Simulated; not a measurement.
**ScS: convergence with cutoff**

Input of the first run (cutoff 80 eV); the others differ in this setting and in those tied to it:

File input.yaml:

```yaml
crystal:
  lattice:
    - [0.0, 2.583, 2.583]
    - [2.583, 0.0, 2.583]
    - [2.583, 2.583, 0.0]
  atoms:
    - { symbol: Sc, position: [0.5, 0.5, 0.5] }
    - { symbol: S, position: [0.0, 0.0, 0.0] }
kpoints:
  mp_grid: { grid: [9, 9, 9] }
scf:
  occupations: { method: fermi_dirac, width: 0.05 }
hamiltonian:
  xc: lda
  pseudopotentials: { kind: all_electron, lapw: { basis_error: 0.001 } }
output:
  forces: true
  stress: true
  eigenvalues: true
basis:
  ecutwfc: 80
```

Potentials or basis: all-electron LAPW, scalar-relativistic.

Run with:

```bash
$ dft run input.yaml --threads 1 --pin off --max-ram 3072MiB --backend cpu --events-out ev --progress --plain --runs-dir out
```

Hardware: 1 thread of Arm Neoverse V2, on a shared host.

Problem. The values tried are 80 eV, 110 eV, 140 eV, 180 eV, 230 eV, 290 eV, 360 eV, 450 eV, 560 eV, loosest first. From which on does the pressure stay within 0.1 GPa of the tightest run that finished?

Solution. From 110 eV on.

```csv
cutoff,"energy less the tightest run, at zero smearing (meV/atom)",pressure (GPa),SCF cycles,CPU time (s),peak memory (GiB)
80 eV,189.19,-3.69,8,2.9,0.24
110 eV,33.19,-4.27,8,3.2,0.24
140 eV,6.91,-4.32,8,3.5,0.25
180 eV,1.21,-4.32,8,4.3,0.26
230 eV,0.12,-4.33,8,4.8,0.27
290 eV,0.00,-4.33,8,6.5,0.29
360 eV,0.00,-4.33,8,8.3,0.33
450 eV,0.00,-4.33,8,13,0.41
560 eV,0.00,-4.33,8,19,0.55
```

Against the tightest run, the energy stays within 1 meV/atom from 230 eV on. The tightest run that finished is the yardstick and may itself not be fully converged.
